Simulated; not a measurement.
## Cu$_{2}$Se: relaxation

input.yaml:

```yaml
crystal:
  lattice:
    - [0.0, 2.96484968, 2.96484968]
    - [2.96484968, 0.0, 2.96484968]
    - [2.96484968, 2.96484968, 0.0]
  atoms:
    - { symbol: Cu, position: [0.25, 0.25, 0.25], spin: 1.0 }
    - { symbol: Cu, position: [0.5, 0.5, 0.5], spin: 1.0 }
    - { symbol: Se, position: [0.0, 0.0, 0.0] }
kpoints:
  mp_grid: { grid: [7, 7, 7], shift: [0, 0, 0] }
magnetization:
  spin_polarized: true
scf:
  occupations: { method: gaussian, width: 0.2365 }
  lower_state_search: "off"
hamiltonian:
  pseudopotentials: { kind: paw }
  xc: pbe
basis:
  ecutwfc: 420
  fft_grid_basis: typed
relax:
  max_steps: 80
  cell: { p_target: 0.0 }
output:
  forces: true
  stress: true
  eigenvalues: true
  bader: true
  populations: true
  elf: true
  write_potential: true
  volumetric_format: npy
  dos:
    e_range: [-12, 8]
    de: 0.05
    projected: { site_lists: { Cu: [Cu], Se: [Se] } }
  write_density: true
checkpoint:
  read: saved_state
```

Launch command:

```bash
dft run input.yaml --threads 2 --pin off --max-ram 4096MiB --backend cpu --events-out ev --progress --plain --runs-dir out
```

Origin of the cell: a database entry, scaled a little.

The saved state is a converged single point of the same cell.

Steps («new basis» is an SCF on plane waves selected anew at the same cell):

```json
{"step": "1", "ΔF (meV/atom)": "0.0", "max force component (eV/Å)": "0.000", "P (GPa)": "-4.80", "volume (Å³)": "52.12", "SCF iterations": "16", "step was": "accepted"}
{"step": "2", "ΔF (meV/atom)": "-16.5", "max force component (eV/Å)": "0.000", "P (GPa)": "-1.34", "volume (Å³)": "49.67", "SCF iterations": "10", "step was": "accepted"}
{"step": "3", "ΔF (meV/atom)": "-17.7", "max force component (eV/Å)": "0.000", "P (GPa)": "0.19", "volume (Å³)": "48.77", "SCF iterations": "9", "step was": "accepted"}
{"step": "4", "ΔF (meV/atom)": "-17.7", "max force component (eV/Å)": "0.000", "P (GPa)": "-0.01", "volume (Å³)": "48.88", "SCF iterations": "8", "step was": "accepted"}
{"step": "5", "ΔF (meV/atom)": "-17.2", "max force component (eV/Å)": "0.000", "P (GPa)": "0.02", "volume (Å³)": "48.88", "SCF iterations": "8", "step was": "new basis"}
```

Before:

Space group F-43m (No. 216); the run's cell has a = 4.193 Å, b = 4.193 Å, c = 4.193 Å, α = 60.00°, β = 60.00°, γ = 60.00°. Shortest distances: Cu–Cu 2.57 Å, Cu–Se 2.57 Å.

The relaxed structure.

Space group F-43m (No. 216); the run's cell has a = 4.104 Å, b = 4.104 Å, c = 4.104 Å, α = 60.00°, β = 60.00°, γ = 60.00°. Shortest distances: Cu–Cu 2.51 Å, Cu–Se 2.51 Å.

```
CELL_PARAMETERS angstrom
0.00000 2.90210 2.90210
2.90210 0.00000 2.90210
2.90210 2.90210 0.00000
ATOMIC_POSITIONS crystal
Cu 0.25000 0.25000 0.25000
Cu 0.50000 0.50000 0.50000
Se 0.00000 0.00000 0.00000
```

```yaml
Free_energy_lowered_by: 17.2 meV/atom
Volume_change: -6.22 %
Final_pressure: 0.02 GPa
Relaxation_steps_listed: 5
```

Caveats: a starting moment was lost; no moments, though an odd count or open d shells may carry them; the relaxation held the start's symmetry, so the end may be a saddle point; wide smearing.

The run took 46 s on 2 threads of Arm Neoverse V1, on a shared host, peak memory 0.38 GiB, from a saved density.
